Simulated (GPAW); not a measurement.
TiNi:

```
Ni Ti
1.0
     2.98807    0.00000    0.00000
     0.00000    2.98807    0.00000
     0.00000    0.00000    2.98807
Ni Ti
1 1
Direct
  0.00000 0.00000 0.00000
  0.50000 0.50000 0.50000
```

The cell comes from a database or a generator and needn't be the stable form of this composition.

Alike in all runs: program GPAW 26.7.0; functional PBE; potentials or basis GPAW PAW data sets (gpaw-data 1.2.1); cutoff 600 eV; basis pw; k mesh 7 × 7 × 7; occupations fermi-dirac, width 0.05 eV; hubbard terms Ni d U = 4 eV, Ti d U = 6 eV.

**Question.** Only the start or the spin constraint differs. Which run ends lowest in energy?
A. collinear spin, ferromagnetic start of up to 1 μB
B. collinear spin, antiferromagnetic start of up to 1 μB
C. no spin polarisation
D. collinear spin, ferrimagnetic start of up to 1 μB

**Answer.** A.

| start | free energy over the lowest (meV/atom) | net moment (μB) | site or absolute moments (μB) | gap |
| --- | --- | --- | --- | --- |
| collinear spin, antiferromagnetic start of up to 1 μB | 306.0 | -0.43 | Ni +0.06; Ti -0.34 | none (metal or under the smearing width) |
| collinear spin, ferrimagnetic start of up to 1 μB | 269.5 | -0.78 | Ni +0.16; Ti -0.71 | none (metal or under the smearing width) |
| no spin polarisation | 301.1 | - | - | none (metal or under the smearing width) |
| collinear spin, ferromagnetic start of up to 1 μB | 0.0 | 2.00 | Ni +0.77; Ti +1.14 | 0.40 eV |

The spin-polarised runs without a constraint all converged, yet they end up to 306 meV/atom apart: a converged run can sit in a state that isn't the lowest. Allowing spin polarisation gains 301 meV/atom. A still lower state may exist.

Caveats: the cell is far from rest, so the order of the states can change on relaxing; the U is typed as a test and isn't derived for this compound; an odd mesh through Γ misses points on the zone boundary, where band edges often lie (some runs); U without spin polarisation on a metal has little footing (some runs).

Timing: 4 timed runs behind this (PBE+U single point; inputs of 2 atoms) needed 19 s to 4.3 min of wall time each, on one thread of Arm Neoverse V1. The hosts were shared, so the times are rough.
